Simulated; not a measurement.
**NaFeO2-type RbLaS2**

**What was measured.** A measured cell of trigonal RbLaS2 (space group R-3m) at 293 K, from the Crystallography Open Database (1996), has a, c = 4.296, 22.930 Å and 30.54 Å³/atom.

Computed with an electronic-structure code (plane waves, PAW, 420 eV cutoff): PBE, scalar-relativistic, no spin polarisation, 10×10×10 k-mesh, Gaussian smearing of 0.05 eV; PAW files: the program's generated set soft_2.

```
Rb La S
1.0
     2.16401    1.24939    7.68287
    -2.16401    1.24939    7.68287
     0.00000   -2.49879    7.68287
Rb La S
1 1 2
Direct
  0.50000 0.50000 0.50000
  0.00000 0.00000 0.00000
  0.26751 0.26751 0.26751
  0.73249 0.73249 0.73249
```

The start was a prototype's sites filled with these elements; the Crystallography Open Database holds the compound in this structure.

The cell above was scaled in volume, and shape and atoms were relaxed at each volume within its symmetry. Energies are counted from the cell above.

The cell is relaxed to zero pressure at this level.

```json
{"V (Å³/atom)": "29.44", "ΔE (meV/atom)": "11.8", "P (GPa)": "2.3", "gap on the mesh (eV)": "2.59"}
{"V (Å³/atom)": "29.91", "ΔE (meV/atom)": "6.1", "P (GPa)": "1.6", "gap on the mesh (eV)": "2.62"}
{"V (Å³/atom)": "30.54", "ΔE (meV/atom)": "1.4", "P (GPa)": "0.8", "gap on the mesh (eV)": "2.65"}
{"V (Å³/atom)": "31.16", "ΔE (meV/atom)": "0.0", "P (GPa)": "0.0", "gap on the mesh (eV)": "2.68"}
{"V (Å³/atom)": "31.78", "ΔE (meV/atom)": "1.4", "P (GPa)": "-0.7", "gap on the mesh (eV)": "2.70"}
{"V (Å³/atom)": "32.40", "ΔE (meV/atom)": "5.3", "P (GPa)": "-1.3", "gap on the mesh (eV)": "2.72"}
{"V (Å³/atom)": "33.34", "ΔE (meV/atom)": "?", "P (GPa)": "?", "gap on the mesh (eV)": "?"}
{"V (Å³/atom)": "34.27", "ΔE (meV/atom)": "29.6", "P (GPa)": "-2.8", "gap on the mesh (eV)": "2.77"}
```

**Question.** Fill in the withheld row.

**Answer.** ΔE (meV/atom): 15.3, P (GPa): -2.1, gap on the mesh (eV): 2.75.

**Question.** What do the points give for the equilibrium volume, the bulk modulus and its pressure derivative (third-order Birch–Murnaghan)?

**Answer.** V0 = 31.15 Å³/atom, B0 = 36 GPa, B0′ = 4.7.

B0·V0 = 36.4 GPa × 31.15 Å³ = 7.08 eV/atom sets the scale: near the minimum ΔE ≈ ½ B0 V0 x², with x = V/V0 − 1, and a pressure of 0.4 GPa squeezes the volume by about 1 %. At the ends of the curve: x = −5.5 % predicts 10.6 meV/atom and the run gives 11.8; x = +10.0 % predicts 35.6 meV/atom and the run gives 29.6. The curve is steeper than the parabola on the compressed side and flatter on the expanded side: the bulk modulus rises with pressure.

**Comparison.** The computed cell (4.328, 23.049 Å, 31.16 Å³/atom) differs from the database's by +2.0 % in volume, about +0.7 % in length. PBE usually overestimates volumes by a few per cent. The static lattice also lacks zero-point motion and thermal expansion, roughly 1.1 to 2.7 % in volume at 293 K by Grüneisen's rule, γ·3k_BT/(B0·V0) with γ of 1 to 2.5, so its own overestimate is larger than the figure.

Semilocal functionals underestimate band gaps, commonly by a third or more. Spin–orbit coupling, which matters for such heavy elements, is left out.

Wall-clock times with 4 atoms in the input, where recorded: PBE fixed-volume relaxation (7 runs), 37 to 49 s each; PBE single point, 55 s. They ran on 2 threads of Arm Neoverse V1. Launch command: `dft run input.yaml --threads 2 --pin off --max-ram 2662MiB --backend cpu --events-out ev --progress --plain --runs-dir out`. The times give a sense of scale, and aren't a controlled comparison. The hosts were shared, so the times are rough. The program was a development build.
